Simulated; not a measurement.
# FeO2 (R-3m): settings compared

The runs below take FeO2 through elastic constants, phonons, band structure, with PBE, revPBE, RPBE.

Everything below comes from runs of the program. Logs are shortened: lines on timing, memory, paths and dates and some standing lists are left out, and cuts for length are marked.

**1. The crystal as given**

It takes space group R-3m (No. 166, trigonal). Conventional cell: a = 2.992 Å, b = 2.992 Å, c = 14.763 Å, α = 90.00°, β = 90.00°, γ = 120.00°. Fe (site symmetry -3m) is surrounded by 6 O at 1.98 Å. O (site symmetry 3m) has 3 Fe at 1.98 Å as nearest neighbours.

The cell comes from a database or a generator and needn't be the stable form of this composition.

**2. Elastic constants, PBE, collinear spin, ferromagnetic start**

input.yaml reads:

```yaml
crystal:
  lattice:
    - [1.4958539147, 0.8636316603, 4.9211385085]
    - [-1.4958539147, 0.8636316603, 4.9211385085]
    - [0.0, -1.7272633207, 4.9211385085]
  atoms:
    - { symbol: Fe, position: [0.5, 0.5, 0.5], spin: 3.0 }
    - { symbol: O, position: [0.232084, 0.232084, 0.232084] }
    - { symbol: O, position: [0.767916, 0.767916, 0.767916] }
hamiltonian:
  xc: pbe
  pseudopotentials: { kind: paw }
magnetization:
  spin_polarized: true
kpoints:
  mp_grid: { grid: [7, 7, 7] }
scf:
  occupations: { method: fermi_dirac, width: 0.05 }
output:
  forces: true
  stress: true
elastic:
  mode: relaxed_ion
  stencil: two_point
```

Potentials or basis: built-in PAW.

Run with:

```sh
$ dft run input.yaml --threads 2 --pin off --max-ram 5632MiB --backend cpu --events-out ev --progress --plain --runs-dir out
```

Log:

```text
Warning: RAYON_NUM_THREADS=2 ignored (pool sized by the plan → 2); use --threads N
Engine: dft, x86_64-unknown-linux-gnu
Pseudopotentials: kind: paw
Pseudopotential: Fe, paw, valence charge 16, recommended cutoff 420 eV (normal), Fe.paw
Pseudopotential: O, paw, valence charge 6, recommended cutoff 420 eV (normal), O.paw
Functional definition: PBE
  parameter kappa = 0.804
  parameter beta = 0.06672455060314922
  exchange = pbe_x(kappa = kappa, mu = beta*pi^2/3)
  correlation = pbe_c(beta = beta)
Crystal: 3 atoms, lattice volume = 38.145 Å³
Basis set: ecut = 420 eV, 707 PW (Γ), exchange–correlation on 72×72×72 points (8 copies of the dense FFT grid, shifted against one another)
Bands: 20, of which v1, the nominal top of the filled ones, is band 14 counted from 1 (13 counted from 0)
Symmetry: 12 space group operations
Space group: R-3m (ITA 166), of the structure as read, at distance tolerance 3.4e-5 Å
Magnetic group: BNS 166.97 (UNI 1327), of the structure as read, at distance tolerance 3.4e-5 Å
k-points: 44 of 343
Non-local potential: Fe, projectors of the file, l = 0: 3, l = 1: 2, l = 2: 3, l = 3: 1
Non-local potential: O, projectors of the file, l = 0: 2, l = 1: 2, l = 2: 1
PAW form: soft (Blöchl's): semilocal exchange-correlation on the pseudo side does not see the compensation charge
PAW one-centre angular grid: Fe, 590 points (default); XC on 64 Gauss nodes
PAW one-centre angular grid: O, 110 points (default); XC on 64 Gauss nodes
Initial density: superposition of atomic densities (chi_scale 0.1, normalization cell, long waves kept (reshape's long-wave potential 0.18 eV rms))
Starting moments: Σ|m| = 3 μB on 1 of 3 sites
Initial wavefunctions: pseudopotential atomic-orbital guess
Functional: x = pbe(κ = 0.804, μ = 0.2195149727645171), c = pbe(β = 0.06672455060314922)
SCF 1 converged in 12 iterations: F = -5613.452132 eV  dr2 = 7.48e-9
a single point of the input's cell can leave the moments in the input for a lower state (scf.lower_state_search): this run first made a single point of its cell. This run's own SCFs start from the density of the state that the single point found, with the moments in the input. The single point stayed on the moments in the input.
Initial density: read from a saved state, or passed on in memory by an earlier SCF of this step, an earlier step, the calling program or the single point that the run made first
Stability of the state it starts from, as read at its close in the collinear treatment: not read negative (Ritz values of 1 − χ₀K, real part plus size of imaginary part, from 0.55 to 0.61, by its mixing steps under the symmetry group of the SCF that read it); its run was given moments
Starting moments: Σ|m| = 3 μB on 1 of 3 sites; this step starts from the density that it was given
iter 1 solved again at ethr=9.69e-8 eV; its pass at ethr=3.10e-3 eV (dr2=2.71e-5 eV) is discarded
SCF iter   1: F=—  HF=-5613.452133 eV  |F-HF|=—  |Δ(HF+E_count)|=         —  Δρ=1.35e-6 (↑1.35e-6 ↓8.07e-7)  dr2=5.59e-10  dr2_m=2.11e-10  M=2.000 μB ∫|m|=2.054 μB  β_m=0.65  ethr=9.69e-8  ⟨swp⟩=3.8  Hψ=12707  notcnv=0
eigensolver tolerance schedule: the retry pair's looser diagonalisation over-reported the residual by 48485.59 of it (diagonalisation noise at an unbounded share of the residual, at the tolerance the schedule requests for it); recorded, not acted on — ethr = c·dr2/N_el stays at c = 1.0e-1
preconditioner: auto → none  [metal: Δε(μ)=0.024 eV  Ē_g=12.497 eV  σ=0.050 eV  W_gap=0.12  n_scr=2 (ndim 8)  ℏωp=26.9 eV  f_vac=0.233  D(μ)=4.18/eV (n_scr^D=60)]
SCF iter   2: F=—  HF=-5613.452132 eV  |F-HF|=—  |Δ(HF+E_count)|=   9.58e-7  Δρ=9.34e-7 (↑9.34e-7 ↓8.34e-7)  dr2=8.79e-10  dr2_m=5.32e-11  M=2.000 μB ∫|m|=2.054 μB  β_m=0.30  ethr=2.00e-12  ⟨swp⟩=3.9  Hψ=4473  notcnv=0
SCF iter   3: F=—  HF=-5613.452132 eV  |F-HF|=—  |Δ(HF+E_count)|=  2.34e-10  Δρ=6.70e-7 (↑4.96e-7 ↓6.70e-7)  dr2=2.28e-10  dr2_m=4.73e-11  M=2.000 μB ∫|m|=2.054 μB  β_m=0.65  ethr=2.00e-12  ⟨swp⟩=2.4  Hψ=2885  notcnv=0
SCF iter   4: F=—  HF=-5613.452132 eV  |F-HF|=—  |Δ(HF+E_count)|=  2.00e-11  Δρ=5.81e-7 (↑1.26e-7 ↓5.81e-7)  dr2=3.46e-11  dr2_m=3.13e-11  M=2.000 μB ∫|m|=2.054 μB  β_m=0.79  ethr=8.13e-13 (applied; sched 1.00e-12)  ⟨swp⟩=2.0  Hψ=2483  notcnv=0
SCF iter   5: F=—  HF=-5613.452132 eV  |F-HF|=—  |Δ(HF+E_count)|=  6.28e-11  Δρ=4.26e-7 (↑1.19e-7 ↓4.26e-7)  dr2=2.02e-11  dr2_m=2.02e-11  M=2.000 μB ∫|m|=2.054 μB  β_m=0.89  ethr=1.24e-13 (applied; sched 1.00e-12)  ⟨swp⟩=2.0  Hψ=2936  notcnv=0
SCF iter   6: F=—  HF=-5613.452132 eV  |F-HF|=—  |Δ(HF+E_count)|=  7.37e-11  Δρ=3.42e-7 (↑3.23e-7 ↓3.42e-7)  dr2=1.07e-10  dr2_m=6.52e-12  M=2.000 μB ∫|m|=2.054 μB  β_m=0.83  ethr=7.22e-14 (applied; sched 1.00e-12)  ⟨swp⟩=2.0  Hψ=3017  notcnv=0
SCF iter   7: F=—  HF=-5613.452132 eV  |F-HF|=—  |Δ(HF+E_count)|=  9.09e-13  Δρ=2.78e-7 (↑2.56e-7 ↓2.78e-7)  dr2=8.81e-11  dr2_m=4.31e-12  M=2.000 μB ∫|m|=2.054 μB  β_m=0.80  ethr=3.81e-13 (applied; sched 1.00e-12)  ⟨swp⟩=2.0  Hψ=2465  notcnv=0
SCF iter   8: F=—  HF=-5613.452132 eV  |F-HF|=—  |Δ(HF+E_count)|=  1.46e-11  Δρ=1.75e-7 (↑1.57e-7 ↓1.75e-7)  dr2=3.15e-11  dr2_m=2.00e-12  M=2.000 μB ∫|m|=2.054 μB  β_m=0.90  ethr=3.15e-13 (applied; sched 1.00e-12)  ⟨swp⟩=1.0  Hψ=1760  notcnv=0
SCF iter   9: F=—  HF=-5613.452132 eV  |F-HF|=—  |Δ(HF+E_count)|=  6.37e-12  Δρ=1.05e-7 (↑8.56e-8 ↓1.05e-7)  dr2=1.05e-11  dr2_m=7.47e-13  M=2.000 μB ∫|m|=2.054 μB  β_m=0.95  ethr=1.13e-13 (applied; sched 1.00e-12)  ⟨swp⟩=1.0  Hψ=1760  notcnv=0
SCF iter  10: F=—  HF=-5613.452132 eV  |F-HF|=—  |Δ(HF+E_count)|=  2.73e-12  Δρ=2.60e-8 (↑6.71e-9 ↓2.60e-8)  dr2=6.23e-14  dr2_m=6.47e-14  M=2.000 μB ∫|m|=2.054 μB  β_m=0.89  ethr=3.77e-14 (applied; sched 1.00e-12)  ⟨swp⟩=2.0  Hψ=2469  notcnv=0
SCF iter  11: F=-5613.452132 eV  HF=-5613.452132 eV  |F-HF|=1.82e-12  |Δ(HF+E_count)|=  1.82e-12  Δρ=1.63e-8 (↑3.19e-9 ↓1.63e-8)  dr2=4.57e-14  dr2_m=1.79e-14  M=2.000 μB ∫|m|=2.054 μB  ethr=1.00e-12  ⟨swp⟩=2.2  Hψ=6331  notcnv=0
SCF 2 converged in 11 iterations: F = -5613.452132 eV  dr2 = 4.57e-14
relax step   1: F+E_penalty+E_count = -5613.45213197 eV  Δ(F+E_penalty+E_count) = +0.000e0 eV  max|allowed force component| = 1.247e0 eV/Å  Δτ_max = 0.0000 Å  (11 SCF iters, accepted)
Initial density: handed on by an earlier stage of this run
Initial wavefunctions: pseudopotential atomic-orbital guess (no wavefunctions were taken with the density)
SCF iter   1: F=—  HF=-5620.137528 eV  |F-HF|=—  |Δ(HF+E_count)|=         —  Δρ=2.01e-1 (↑1.21e-1 ↓2.01e-1)  dr2=4.21e1  dr2_m=1.12e0  M=1.304 μB ∫|m|=1.338 μB  β_m=0.30  ethr=3.10e-3  ⟨swp⟩=6.1  Hψ=8656  notcnv=0
preconditioner: auto → none  [metal: Δε(μ)=0.019 eV  Ē_g=13.231 eV  σ=0.050 eV  W_gap=0.10  n_scr=16 (ndim 8)  ℏωp=26.9 eV  f_vac=0.233  D(μ)=2.45/eV (n_scr^D=28)]
SCF iter   2: F=—  HF=-5624.797282 eV  |F-HF|=—  |Δ(HF+E_count)|=    4.66e0  Δρ=2.11e-1 (↑2.07e-1 ↓2.11e-1)  dr2=5.69e1  dr2_m=7.51e-2  M=2.002 μB ∫|m|=2.018 μB  β_m=0.23  ethr=3.10e-3  ⟨swp⟩=4.1  Hψ=5355  notcnv=0  defer=44
[... 443 lines left out ...]
SCF 31 converged in 8 iterations: F = -5613.596077 eV  dr2 = 4.07e-14
relax step   3: F+E_penalty+E_count = -5613.59607654 eV  Δ(F+E_penalty+E_count) = -6.567e-10 eV  max|allowed force component| = 3.699e-7 eV/Å  Δτ_max = 0.0000 Å  (8 SCF iters, accepted)
iter 1 solved again at ethr=1.00e-12 eV; its pass at ethr=3.10e-3 eV (dr2=3.29e-14 eV) is discarded
SCF iter   1: F=—  HF=-5613.596077 eV  |F-HF|=—  |Δ(HF+E_count)|=         —  Δρ=1.90e-8 (↑3.55e-9 ↓1.90e-8)  dr2=4.09e-14  dr2_m=3.09e-14  M=2.000 μB ∫|m|=2.043 μB  β_m=0.30  ethr=1.00e-12  ⟨swp⟩=2.1  Hψ=19090  notcnv=0
SCF iter   2: F=-5613.596077 eV  HF=-5613.596077 eV  |F-HF|=1.82e-12  |Δ(HF+E_count)|=  2.73e-12  Δρ=1.29e-8 (↑1.77e-9 ↓1.29e-8)  dr2=1.62e-14  dr2_m=1.68e-14  M=2.000 μB ∫|m|=2.043 μB  ethr=1.00e-12  ⟨swp⟩=4.3  Hψ=12415  notcnv=0
SCF 32 converged in 2 iterations: F = -5613.596077 eV  dr2 = 1.62e-14
SCF converged after 10 iterations
Magnetization: 2.0000 μB (15.0000 up, 13.0000 down)
Absolute magnetization: 2.0452 μB (∫|ρ↑−ρ↓|, with the PAW one-centre terms)
Spin contamination: 0.0244 ħ² per cell (⟨S²⟩ above its minimum at these occupations)
Per-site moments (μB) at R_I (Å): [(1.6637881809074728, 0.7952908426034099), (0.06530967798533656, 0.7952908426034103), (0.06530967798533642, 0.7952908426034099)]
Free energy (F): -5613.596084 eV
Harris-Foulkes:  -5613.596084 eV  (|F-HF|=9.09e-13)
Internal energy: -5613.566178 eV  (E = F + TS)
E sigma→0 (E₀):  -5613.581131 eV
Entropy (-TS):   -0.029906 eV (-9.969 meV/atom)
Fermi energy:    5.946632 eV
--- Per-component energies (eV) ---
  E_band       = -463.211402
  E_kinetic    = 689.428551
  E_local      = -4739.830592  (includes V_loc(G=0)·N_el)
  E_nonlocal   = 311.493203
  E_hartree    = 1985.827434
  E_xc         = -262.387477
  E_vxc        = -335.982748  (∫ρ·V_xc dr)
  E_paw        = -1676.349363  (= ΣΔE_a)
  E_vpaw       = -359.980493  (= ΣTr[D̂ρ^β])
  E_aug_tail   = 0.005811  (compensation charges beyond the density's cutoff)
  E_ewald      = -1921.753745
  E_smearing   = -0.029906  (= −TS)
  E_closure    = -0.000000  (closes the sum)
  Σ components = -5613.596084   (vs F -5613.596084, Δ=0.00e0)
--- Forces (eV/Å), atoms counted from 1 ---
  atom   1  Fe     0.00000000     0.00000000     0.00000000
  atom   2  O      0.00000000     0.00000000     0.00002191
  atom   3  O      0.00000000    -0.00000000    -0.00002191
  max |Σ_I F_I| component: 2.63e-31 eV/Å
--- Stress (GPa, compression-positive) ---
      -15.040904       0.000000       0.000000
        0.000000     -15.040904      -0.000000
        0.000000      -0.000000       0.162285
  P = ⅓ Tr σ = -9.9732 GPa (-99.732 kbar)
--- Band table (eV; the first three rows and the last of 88) ---
  k-point 0 ↑: bands = ["-83.2074", "-49.2716", "-49.2716", "-49.0407", "-13.8559", "-11.4117", "-0.2720", "-0.2720", "0.1715", "3.2901", "3.2901", "4.0445", "4.0445", "4.1642", "5.3503", "8.0042", "8.0042", "11.8199", "15.4507", "18.6258"]
  k-point 1 ↑: bands = ["-83.2063", "-49.2832", "-49.2743", "-49.0391", "-13.6367", "-11.4964", "-0.2569", "-0.0827", "0.3986", "2.4955", "2.8026", "3.9067", "4.3496", "4.5736", "5.3058", "7.4641", "7.8717", "12.5965", "16.0959", "18.8594"]
  k-point 2 ↑: bands = ["-83.2040", "-49.3092", "-49.2804", "-49.0353", "-13.0826", "-11.7130", "-0.2720", "0.3837", "0.7240", "1.6383", "2.2742", "3.7905", "4.2807", "4.7760", "4.9273", "6.7219", "7.7547", "14.3279", "17.2626", "19.1504"]
  k-point 43 ↓: bands = ["-81.1305", "-47.3207", "-47.3106", "-46.8829", "-13.4789", "-11.4276", "0.1839", "0.4431", "1.3609", "3.1427", "3.5718", "4.0987", "5.8406", "5.8829", "6.9450", "8.3569", "8.7371", "14.1154", "15.3195", "19.0503"]
--- Elastic constants: 3 strain directions × 2 members + reference (group order 12) ---
  dense FFT box of the reference and of every strained cell: 36×36×36
  strains applied: 11, 33, 23; error gains: componentwise 1.00 (the most a stress slope's error grows in a printed constant), spectral 1.41 (1 for all six strains in a standard setting)
  reference relaxed by the batch: 6 steps; max|allowed force component| 1.25e0 eV/Å at the deck's positions, 2.19e-5 at the last accepted step, 2.19e-5 by the solve of record
  largest displacement 1.1e-1 Å; the constants are those of the deck's cell at these positions:
  atoms:
    - { symbol: Fe, position: [0.5, 0.5, 0.5] }
    - { symbol: O, position: [0.22468436878105413, 0.22468436878105413, 0.22468436878105413] }
    - { symbol: O, position: [0.775315631218946, 0.775315631218946, 0.775315631218946] }
  C = ∂σ_k/∂η_j (tension-positive GPa; Voigt order 11 22 33 23 13 12):
       165.811     53.814    -11.616     -0.442      0.000      0.000
        53.814    165.811    -11.616      0.442      0.000      0.000
         3.343      3.343      5.286      0.000      0.000      0.000
        -0.402      0.402      0.000      8.809      0.000      0.000
        -0.000      0.000     -0.000     -0.000      8.809     -0.402
         0.000     -0.000      0.000      0.000     -0.442     55.999
  reference stress σ⁰ (GPa):     15.041     15.041     -0.162      0.000     -0.000     -0.000
  C* (energy form; C + prestress term) asymmetry max|C*_kj − C*_jk| = 2.436e-1 GPa — a small one proves nothing (zero by symmetry where the batch's group is 432, −43m or m−3m); a large one is finite-difference/SCF noise where every solve meets its electron count
  moduli (Voigt/Reuss/Hill, GPa): K = 47.55/4.57/26.06   G = 34.15/9.69/21.92   E = 51.36   ν = 0.172
  mechanically stable: yes (min eigenvalue of sym C = 5.13 GPa)
  strain η (Voigt 11):  stress-route row diagonal C_11 = 165.81 GPa, energy-path curvature d²(F+E_count+ΔE)/dδ²/Ω₀ = 162.42 GPa
         δ    σ_11 (GPa)             F (eV)   n_scf  n_hpsi   n_pw
    -2.000e-3      14.7171       -5613.6031899       2   34662    757   relax 3 steps, max|allowed force component| 4.43e-6 eV/Å
     2.000e-3      15.3803       -5613.5888800       2   34771    761   relax 3 steps, max|allowed force component| 9.96e-7 eV/Å
  strain η (Voigt 33):  stress-route row diagonal C_33 = 5.29 GPa, energy-path curvature d²(F+E_count+ΔE)/dδ²/Ω₀ = 1.77 GPa
         δ    σ_33 (GPa)             F (eV)   n_scf  n_hpsi   n_pw
    -2.000e-3      -0.1707       -5613.5960001       2   15200    755   relax 2 steps, max|allowed force component| 3.53e-5 eV/Å
     2.000e-3      -0.1496       -5613.5961926       2   15317    761   relax 3 steps, max|allowed force component| 4.00e-7 eV/Å
  strain η (Voigt 23):  stress-route row diagonal C_44 = 8.81 GPa, energy-path curvature d²(F+E_count+ΔE)/dδ²/Ω₀ = 3.79 GPa
         δ    σ_23 (GPa)             F (eV)   n_scf  n_hpsi   n_pw
    -2.000e-3      -0.0177       -5613.5960719       2   34932    759   relax 4 steps, max|allowed force component| 1.19e-7 eV/Å
     2.000e-3       0.0175       -5613.5960765       2   34773    759   relax 3 steps, max|allowed force component| 3.70e-7 eV/Å
```

It took 4.4 min on 2 threads of Intel Xeon at 2.50GHz (Skylake/Cascade Lake), shared host; peak memory 0.51 GiB.

Results:

* Free energy: -5613.5961 eV
* Pressure: -10.0 GPa
* Band gap on the k mesh: none (metal or under the smearing width)
* Net moment: 2.00 μB per cell
* Absolute moment: 2.05 μB per cell
* Site moments: Fe +1.66; O +0.07 μB
* Voigt bulk modulus: 48 GPa

Levels at points of the mesh, in eV from the Fermi level:
Spin up:
```csv
k point,band 12,band 13,band 14,band 15,band 16,band 17,band 18,band 19
"(0.00, 0.00, 0.00)",-1.90,-1.90,-1.78,-0.60,2.06,2.06,5.87,9.50
```
Spin down:
```tsv
k point	band 9	band 10	band 11	band 12	band 13	band 14	band 15	band 16	band 17	band 18
(0.00, 0.00, 0.00)	-5.16	-1.86	-1.86	-1.53	-0.44	-0.44	1.06	2.93	2.93	6.11
```

Elastic tensor in Voigt notation (GPa, in the Cartesian axes of the cell as first typed):
```
166  54 -12   0   0   0
 54 166 -12   0   0   0
  3   3   5   0   0   0
  0   0   0   9   0   0
  0   0   0   0   9   0
  0   0   0   0   0  56
```

Caveat: the cell is more than 3 GPa from zero pressure, which shifts response properties; elastic constants of metals need much finer meshes, so these are rough; the pressure holds a Pulay correction of +0.7 GPa for the finite cutoff; a cell with one magnetic atom can't hold antiferromagnetic order, which such compounds often take; semilocal functionals often make such compounds metallic where correlation or magnetic order opens a gap, which also shifts bond lengths. With open d or f shells a metallic result of PBE can be an artefact of self-interaction; +U or a hybrid may open a gap.

(Part 1 of 3 ends here.)
